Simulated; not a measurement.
# Al on a Si site in Si

Theory: DFT PBE, scalar-relativistic, plane waves, PAW. Run with 420 eV cutoff, 1×1×1 k-mesh, Gaussian smearing of 0.01 eV, collinear spin in charge 0 alone.

Host crystal, relaxed:

```
Si
1.0
     0.00000    2.73505    2.73505
     2.73505    0.00000    2.73505
     2.73505    2.73505    0.00000
Si
2
Cartesian
  1.3675 1.3675 1.3675
  0.0000 0.0000 0.0000
```

Supercell of 16 atoms, rows in host cell vectors: 0 -2 2; 0 0 2; -2 0 2. Atoms relax at the host's cell, keeping the symmetry that the supercell leaves at the site. The cell is small, so energies carry finite-size errors of tenths of an eV. The zone centre alone is far too coarse a mesh for this cell, so the numbers show that error and aren't the defect's converged properties. The host's Kohn–Sham gap is 0.61 eV.

Defect: Al on a Si site, charge +1.

Command:

```bash
dft run input.yaml --threads 4 --pin off --max-ram 8192MiB --backend cpu --events-out ev --progress --plain --runs-dir out
```

The input:

```yaml
crystal:
  lattice:
    - [0.0, 5.470093659, -5.470093659]
    - [5.470093659, 5.470093659, 0.0]
    - [5.470093659, 0.0, -5.470093659]
  atoms:
    - { symbol: Al, position: [0.375, 0.375, 0.375] }
    - { symbol: Si, position: [0.375342147, 0.874657853, 0.375342147] }
    - { symbol: Si, position: [0.874657853, 0.375342147, 0.375342147] }
    - { symbol: Si, position: [0.874657853, 0.874657853, 0.375342147] }
    - { symbol: Si, position: [0.375342147, 0.375342147, 0.874657853] }
    - { symbol: Si, position: [0.375342147, 0.874657853, 0.874657853] }
    - { symbol: Si, position: [0.874657853, 0.375342147, 0.874657853] }
    - { symbol: Si, position: [0.875, 0.875, 0.875] }
    - { symbol: Si, position: [0.5026999673, 0.5026999673, -0.008099902] }
    - { symbol: Si, position: [0.502353428, -0.000784476, -0.000784476] }
    - { symbol: Si, position: [0.999215524, 0.502353428, -0.000784476] }
    - { symbol: Si, position: [0.999215524, -0.000784476, -0.000784476] }
    - { symbol: Si, position: [0.5026999673, 0.5026999673, 0.5026999673] }
    - { symbol: Si, position: [0.5026999673, -0.008099902, 0.5026999673] }
    - { symbol: Si, position: [0.991900098, 0.5026999673, 0.5026999673] }
    - { symbol: Si, position: [0.999215524, -0.000784476, 0.502353428] }
  host:
    lattice:
      - [0.0, 2.7350468295, 2.7350468295]
      - [2.7350468295, 0.0, 2.7350468295]
      - [2.7350468295, 2.7350468295, 0.0]
    atoms:
      - { symbol: Si, position: [0.25, 0.25, 0.25] }
      - { symbol: Si, position: [0.0, 0.0, 0.0] }
total_charge: 1
basis:
  ecutwfc: 420
  xc_grid: 2
kpoints:
  mp_grid: { grid: [1, 1, 1], shift: [0.0, 0.0, 0.0] }
hamiltonian:
  xc: pbe
scf:
  occupations: { method: gaussian, width: 0.01 }
output:
  forces: true
  stress: false
  eigenvalues: true
  charged_corrections:
    defect_position: [0.375, 0.375, 0.375]
    epsilon: [[12.9823, 0.0, 0.0], [0.0, 12.9823, 0.0], [0.0, 0.0, 12.9823]]
relax:
  adjacent_minimum: "off"
  f_tol: 0.025
  max_steps: 45
```

From the output:

```
Warning: RAYON_NUM_THREADS=4 ignored (pool sized by the plan → 4); use --threads N
Crystal: 16 atoms, lattice volume = 327.351 Å³
Basis set: ecut = 420 eV, 6375 PW (Γ), exchange–correlation on 108×108×108 points (8 copies of the dense FFT grid, shifted against one another)
Bands: 47, of which v1, the nominal top of the filled ones, is band 31 counted from 1 (30 counted from 0)
Symmetry: 24 space group operations
Space group: F-43m (ITA 216), of the structure as read, at distance tolerance 6.9e-5 Å
k-points: 1
relax step   1: F+E_penalty+E_count = -10060.46935190 eV  Δ(F+E_penalty+E_count) = +0.000e0 eV  max|allowed force component| = 1.707e-1 eV/Å  Δτ_max = 0.0000 Å
relax step   2: F+E_penalty+E_count = -10060.48910585 eV  Δ(F+E_penalty+E_count) = -1.975e-2 eV  max|allowed force component| = 1.798e-2 eV/Å  Δτ_max = 0.0236 Å
relax step   3: F+E_penalty+E_count = -10060.48910585 eV  Δ(F+E_penalty+E_count) = -6.066e-9 eV  max|allowed force component| = 1.799e-2 eV/Å  Δτ_max = 0.0000 Å
SCF converged after 6 iterations
Free energy (F): -10060.489106 eV
E sigma→0 (E₀):  -10060.481393 eV
Fermi energy:    6.509176 eV
```

The relaxation gained 0.02 eV in 3 steps. Time: 1.3 s on 4 threads of Intel(R) Xeon(R) Platinum 8559C (Emerald Rapids), on a shared host, peak memory 0.46 GiB.